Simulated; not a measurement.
**Point defect: H interstitial in AlAs**

These are results of DFT PBE, scalar-relativistic, plane waves, PAW, not measurements. Settings: 420 eV cutoff, 1×1×1 k-mesh, Gaussian smearing of 0.01 eV, collinear spin in charge 0 alone.

Host crystal, relaxed:

```xyz
4
Lattice="4.0417 0.0000 0.0000 -2.0208 3.5002 0.0000 0.0000 0.0000 6.6412" Properties=species:S:1:pos:R:3 pbc="T T T"
Al    0.0000    2.3334    0.0046
Al    2.0208    1.1667    3.3252
As    0.0000    2.3334    2.4925
As    2.0208    1.1667    5.8130
```

Supercell of 72 atoms, rows in host cell vectors: 0 -3 0; -3 0 0; 0 0 -2. Atoms relax at the host's cell, keeping the symmetry that the supercell leaves at the site. The cell is small, so energies carry finite-size errors of tenths of an eV. The zone centre alone is far too coarse a mesh for this cell, so the numbers show that error and aren't the defect's converged properties. The host's Kohn–Sham gap is 1.70 eV.

Defect: H interstitial, charge +1.

Command:

```bash
dft run input.yaml --threads 4 --pin off --max-ram 10240MiB --backend cpu --events-out ev --progress --plain --runs-dir out
```

The input:

```yaml
crystal:
  lattice:
    - [6.0624807897, -10.5005247477, 0.0]
    - [-12.1249615795, 0.0, 0.0]
    - [0.0, 0.0, -13.2823430307]
  atoms:
    - { symbol: Al, position: [0.444204643, 0.555795357, 0.4974718831] }
    - { symbol: Al, position: [0.4425897684, 0.5574102316, 1.0012830862] }
    - { symbol: Al, position: [0.111590714, 0.555795357, 0.4974718831] }
    - { symbol: Al, position: [0.1148204632, 0.5574102316, 1.0012830862] }
    - { symbol: Al, position: [0.7770917681, 0.5541835361, 0.5002492389] }
    - { symbol: Al, position: [0.7761764286, 0.5523528572, 0.9995004216] }
    - { symbol: Al, position: [0.4458164639, 0.2229082319, 0.5002492389] }
    - { symbol: Al, position: [0.4476471428, 0.2238235714, 0.9995004216] }
    - { symbol: Al, position: [0.1116056781, 0.2232113562, 0.4992769791] }
    - { symbol: Al, position: [0.0954359879, 0.1908719757, 0.9935242009] }
    - { symbol: Al, position: [0.7770917681, 0.2229082319, 0.5002492389] }
    - { symbol: Al, position: [0.7761764286, 0.2238235714, 0.9995004216] }
    - { symbol: Al, position: [0.444204643, 0.888409286, 0.4974718831] }
    - { symbol: Al, position: [0.4425897684, 0.8851795368, 1.0012830862] }
    - { symbol: Al, position: [0.1116056781, 0.8883943219, 0.4992769791] }
    - { symbol: Al, position: [0.0954359879, 0.9045640121, 0.9935242009] }
    - { symbol: Al, position: [0.7767886438, 0.8883943219, 0.4992769791] }
    - { symbol: Al, position: [0.8091280243, 0.9045640121, 0.9935242009] }
    - { symbol: Al, position: [0.5555128046, 0.4444871954, 0.249183667] }
    - { symbol: Al, position: [0.5552947152, 0.4447052848, 0.7499927683] }
    - { symbol: Al, position: [0.2221966774, 0.4443933548, 0.2431458462] }
    - { symbol: Al, position: [0.2228598382, 0.4457196764, 0.7500040511] }
    - { symbol: Al, position: [0.8889743908, 0.4444871954, 0.249183667] }
    - { symbol: Al, position: [0.8894105695, 0.4447052848, 0.7499927683] }
    - { symbol: Al, position: [0.5555128046, 0.1110256092, 0.249183667] }
    - { symbol: Al, position: [0.5552947152, 0.1105894305, 0.7499927683] }
    - { symbol: Al, position: [0.2234176794, 0.1117088397, 0.2534788309] }
    - { symbol: Al, position: [0.221595476, 0.110797738, 0.7475051935] }
    - { symbol: Al, position: [0.8882911603, 0.1117088397, 0.2534788309] }
    - { symbol: Al, position: [0.889202262, 0.110797738, 0.7475051935] }
    - { symbol: Al, position: [0.5556066452, 0.7778033226, 0.2431458462] }
    - { symbol: Al, position: [0.5542803236, 0.7771401618, 0.7500040511] }
    - { symbol: Al, position: [0.2221966774, 0.7778033226, 0.2431458462] }
    - { symbol: Al, position: [0.2228598382, 0.7771401618, 0.7500040511] }
    - { symbol: Al, position: [0.8882911603, 0.7765823206, 0.2534788309] }
    - { symbol: Al, position: [0.889202262, 0.778404524, 0.7475051935] }
    - { symbol: As, position: [0.4439435541, 0.5560564459, 0.3098515039] }
    - { symbol: As, position: [0.4444516603, 0.5555483397, 0.8133282034] }
    - { symbol: As, position: [0.1121128919, 0.5560564459, 0.3098515039] }
    - { symbol: As, position: [0.1110966793, 0.5555483397, 0.8133282034] }
    - { symbol: As, position: [0.7768775656, 0.5537551312, 0.3138360793] }
    - { symbol: As, position: [0.7780463042, 0.5560926085, 0.8120519756] }
    - { symbol: As, position: [0.4462448688, 0.2231224344, 0.3138360793] }
    - { symbol: As, position: [0.4439073915, 0.2219536958, 0.8120519756] }
    - { symbol: As, position: [0.1119083058, 0.2238166115, 0.3127553705] }
    - { symbol: As, position: [0.1109876386, 0.2219752772, 0.8095917307] }
    - { symbol: As, position: [0.7768775656, 0.2231224344, 0.3138360793] }
    - { symbol: As, position: [0.7780463042, 0.2219536958, 0.8120519756] }
    - { symbol: As, position: [0.4439435541, 0.8878871081, 0.3098515039] }
    - { symbol: As, position: [0.4444516603, 0.8889033207, 0.8133282034] }
    - { symbol: As, position: [0.1119083058, 0.8880916942, 0.3127553705] }
    - { symbol: As, position: [0.1109876386, 0.8890123614, 0.8095917307] }
    - { symbol: As, position: [0.7761833885, 0.8880916942, 0.3127553705] }
    - { symbol: As, position: [0.7780247228, 0.8890123614, 0.8095917307] }
    - { symbol: As, position: [0.555059683, 0.444940317, 0.0622121274] }
    - { symbol: As, position: [0.5550305729, 0.4449694271, 0.5628064983] }
    - { symbol: As, position: [0.2169130549, 0.4338261098, 0.0565686401] }
    - { symbol: As, position: [0.2226259346, 0.4452518692, 0.5622503002] }
    - { symbol: As, position: [0.8898806339, 0.444940317, 0.0622121274] }
    - { symbol: As, position: [0.8899388542, 0.4449694271, 0.5628064983] }
    - { symbol: As, position: [0.555059683, 0.1101193661, 0.0622121274] }
    - { symbol: As, position: [0.5550305729, 0.1100611458, 0.5628064983] }
    - { symbol: As, position: [0.231257002, 0.115628501, 0.0681941601] }
    - { symbol: As, position: [0.2228118522, 0.1114059261, 0.5607824241] }
    - { symbol: As, position: [0.884371499, 0.115628501, 0.0681941601] }
    - { symbol: As, position: [0.8885940739, 0.1114059261, 0.5607824241] }
    - { symbol: As, position: [0.5661738902, 0.7830869451, 0.0565686401] }
    - { symbol: As, position: [0.5547481308, 0.7773740654, 0.5622503002] }
    - { symbol: As, position: [0.2169130549, 0.7830869451, 0.0565686401] }
    - { symbol: As, position: [0.2226259346, 0.7773740654, 0.5622503002] }
    - { symbol: As, position: [0.884371499, 0.768742998, 0.0681941601] }
    - { symbol: As, position: [0.8885940739, 0.7771881478, 0.5607824241] }
    - { symbol: H, position: [0.0, 0.0, 0.9561787446] }
  host:
    lattice:
      - [4.0416538598, 0.0, 0.0]
      - [-2.0208269299, 3.5001749159, 0.0]
      - [0.0, 0.0, 6.6411715153]
    atoms:
      - { symbol: Al, position: [0.3333333333, 0.6666666667, 0.0006951204] }
      - { symbol: Al, position: [0.6666666667, 0.3333333333, 0.5006951204] }
      - { symbol: As, position: [0.3333333333, 0.6666666667, 0.3753048796] }
      - { symbol: As, position: [0.6666666667, 0.3333333333, 0.8753048796] }
total_charge: 1
basis:
  ecutwfc: 420
  xc_grid: 2
kpoints:
  mp_grid: { grid: [1, 1, 1], shift: [0.0, 0.0, 0.0] }
hamiltonian:
  xc: pbe
scf:
  occupations: { method: gaussian, width: 0.01 }
output:
  forces: true
  stress: false
  eigenvalues: true
  charged_corrections:
    defect_position: [0.0, 0.0, 0.91071429]
    epsilon: [[11.2462, 0.0, 0.0], [0.0, 11.2462, 0.0], [0.0, 0.0, 12.0316]]
relax:
  adjacent_minimum: "off"
  f_tol: 0.025
  max_steps: 45
```

From the output:

```
Warning: RAYON_NUM_THREADS=4 ignored (pool sized by the plan → 4); use --threads N
Crystal: 73 atoms, lattice volume = 1691.087 Å³
Basis set: ecut = 420 eV, 33087 PW (Γ), exchange–correlation on 180×180×180 points (8 copies of the dense FFT grid, shifted against one another)
Bands: 397, of which v1, the nominal top of the filled ones, is band 324 counted from 1 (323 counted from 0)
Symmetry: 6 space group operations
Space group: P3m1 (ITA 156), of the structure as read, at distance tolerance 1.2e-4 Å
k-points: 1
relax step   1: F+E_penalty+E_count = -194218.66156302 eV  Δ(F+E_penalty+E_count) = +0.000e0 eV  max|allowed force component| = 8.683e-2 eV/Å  Δτ_max = 0.0000 Å
relax step   2: F+E_penalty+E_count = -194218.66881963 eV  Δ(F+E_penalty+E_count) = -7.257e-3 eV  max|allowed force component| = 2.384e-2 eV/Å  Δτ_max = 0.0144 Å
relax step   3: F+E_penalty+E_count = -194218.66889553 eV  Δ(F+E_penalty+E_count) = -7.590e-5 eV  max|allowed force component| = 4.600e-2 eV/Å  Δτ_max = 0.0304 Å
relax step   4: F+E_penalty+E_count = -194218.66938721 eV  Δ(F+E_penalty+E_count) = -4.917e-4 eV  max|allowed force component| = 6.498e-3 eV/Å  Δτ_max = 0.0219 Å
SCF converged after 14 iterations
Free energy (F): -194218.669387 eV
E sigma→0 (E₀):  -194218.663745 eV
Fermi energy:    6.174368 eV
```

The relaxation gained 0.01 eV in 4 steps. Time: 110 s on 4 threads of Oxide Virtual Turin-like Processor (Zen 5), on a shared host, peak memory 2.3 GiB.